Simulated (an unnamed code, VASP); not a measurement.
**One calculation of MnH2O2, two programs**

```
CELL_PARAMETERS angstrom
3.67750 0.00000 0.00000
-1.83875 3.18481 0.00000
0.00000 0.00000 4.55516
ATOMIC_POSITIONS crystal
Mn 0.33333 0.66667 0.97724
O 0.66667 0.33333 0.20694
O 0.00000 0.00000 0.79579
H 0.66667 0.33333 0.42546
H 0.00000 0.00000 0.01704
```

Change from the starting cell: volume scaled by 1.06.

Alike in both runs: task single point; functional PBE; k mesh 9 × 9 × 6; occupations fermi-dirac, width 0.05 eV; collinear spin, ferromagnetic start.

```csv
,VASP,unnamed code
version,VASP 6.6.1,unnamed code
potentials or method,"VASP PAW PBE potentials, release 64 (Mn_pv, O, H)",unnamed-code PAW
plane-wave cutoff (eV),520,420
valence electrons in the cell,27,29
```

|  | VASP | unnamed code | unnamed code less VASP |
| --- | --- | --- | --- |
| gap on the k mesh at the Fermi level (eV) | 0.82 | 0.80 | -0.018 |
| least direct gap on the mesh (eV) | 0.89 | 0.87 | -0.019 |
| pressure (GPa) | -5.7 | -5.8 | -0.07 |
| largest component of the traceless stress (GPa) | 0.49 | 0.87 | +0.379 |
| rms of the force components (eV/Å) | 0.384 | 0.439 | +0.0545 |
| net moment per atom (μB) | 1.00 | 1.00 | 0.000 |
| size of the moment on the site where the two differ most (μB) | 4.53 | 4.14 | -0.388 |

Site moments also hang on the region over which each program counts them. Atom by atom the forces differ by 0.056 eV/Å (rms over components). The two sets of potentials don't hold the same shells in valence.

Caveats: a cell with one magnetic atom can't hold antiferromagnetic order, which such compounds often take; an odd mesh through Γ misses points on the zone boundary, where band edges often lie (VASP); odd divisions of the mesh miss points on the zone boundary, where band edges often lie, so the gap on the mesh can be too wide (unnamed code); the pressure holds a Pulay correction of +0.6 GPa for the finite cutoff (unnamed code); forces of over 1 eV/Å show positions far from the minimum, so gaps and moduli don't describe the material at rest (unnamed code).

Time and hardware:

- unnamed code: 23 s of wall time on 2 threads of an Intel Xeon at 2.5 GHz (Skylake/Cascade Lake), started by `dft run input.yaml --threads 2 --pin off --max-ram 5120MiB --backend cpu --events-out ev --progress --plain --runs-dir out`.

Each time is that of a single run on a host shared with other jobs, which can slow it. A time includes anything else that the run computed. The unnamed code was a development build. These times show the scale of the cost.
